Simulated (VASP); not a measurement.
Input of a VASP 6.6.1 run:

File INCAR:

```
SYSTEM = GaAgS2
ALGO = Normal ; EDIFF = 1E-7
ENCUT = 520 ; GGA = PE
ISIF = 2 ; ISMEAR = -1
LASPH = .True. ; LCHARG = .False.
LREAL = .False. ; LWAVE = .False.
NBANDS = 46 ; NELM = 100
PREC = Accurate ; SIGMA = 0.05
```

KPOINTS

```
k-points
0
Gamma
  7 7 7
  0 0 0
```

POSCAR

```
GaAgS2
1.0
   -2.8770000000      2.8770000000      5.1475000000
    2.8770000000     -2.8770000000      5.1475000000
    2.8770000000      2.8770000000     -5.1475000000
Ag Ga S
2 2 4
Direct
    0.7506170000      0.2562210000      0.4984690000
   -0.0028500000     -0.0027470000     -0.0081560000
    0.2435780000      0.7457510000      0.4934850000
    0.5147780000      0.5036340000      0.0167800000
    0.1726210000      0.6219880000      0.0536780000
    0.8750420000      0.8192850000      0.4458270000
    0.5665960000      0.1201410000      0.9449440000
    0.3790540000      0.4245670000      0.5660200000
```

Potentials or basis: VASP PAW PBE potentials, release 64 (Ag, Ga_d, S).

The run is started by

```sh
$ cat potpaw_PBE.64/Ag/POTCAR potpaw_PBE.64/Ga_d/POTCAR potpaw_PBE.64/S/POTCAR > POTCAR
$ mpirun -np 1 vasp_std > vasp.out
```

Estimate the pressure.

4.2 GPa.

Estimate the band gap on the k mesh.

1.41 eV, direct.

Predict the largest force.

1.633 eV/Å.

Stress tensor (GPa, compression positive):
```
 4.10  1.38 -0.17
 1.38  4.22  0.39
-0.17  0.39  4.20
```

Run time: the PBE single point behind this (8 atoms in its input) took 23 min of wall time on one MPI rank of Intel Xeon 6975P-C (Granite Rapids). The host was shared with other jobs.
